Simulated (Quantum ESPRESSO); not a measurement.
TlCl:

```xyz
2
Lattice="3.8340 0.0000 0.0000 0.0000 3.8340 0.0000 0.0000 0.0000 3.8340" Properties=species:S:1:pos:R:3 pbc="T T T"
Tl    0.0000    0.0000    0.0000
Cl    1.9170    1.9170    1.9170
```

Base run:

| Property | Result |
| --- | --- |
| Program | Quantum ESPRESSO 7.5 |
| Functional | WC |
| Potentials or basis | PseudoDojo 0.4.1 SR PBE standard |
| Cutoff | 844 eV |
| Density cutoff | 3374 eV |
| k mesh | 6 × 6 × 6, shifted |
| Occupations | fermi-dirac, width 0.05 eV |
| Spin | no spin polarisation |

Its results: pressure -1.5 GPa; electronic dielectric tensor (diagonal) 5.49.

Question: The run is repeated on the same cell with these changes: functional from WC to BLYP. What comes out?

Answer: Pressure 3.7 GPa; electronic dielectric tensor (diagonal) 5.11.

BLYP binds less tightly than WC, so the same cell stands under more pressure.

Caveats: the potentials were made for another functional, which shifts forces and pressure; the cell is more than 3 GPa from zero pressure, which shifts response properties (some runs).

Timing: of two timed runs behind this (inputs of 2 atoms), the shorter took 2.3 min of wall time and the longer 2.6 min, on one thread of Intel Xeon at 2.5 GHz (Skylake/Cascade Lake). The hosts were shared with other jobs, which can slow a run.
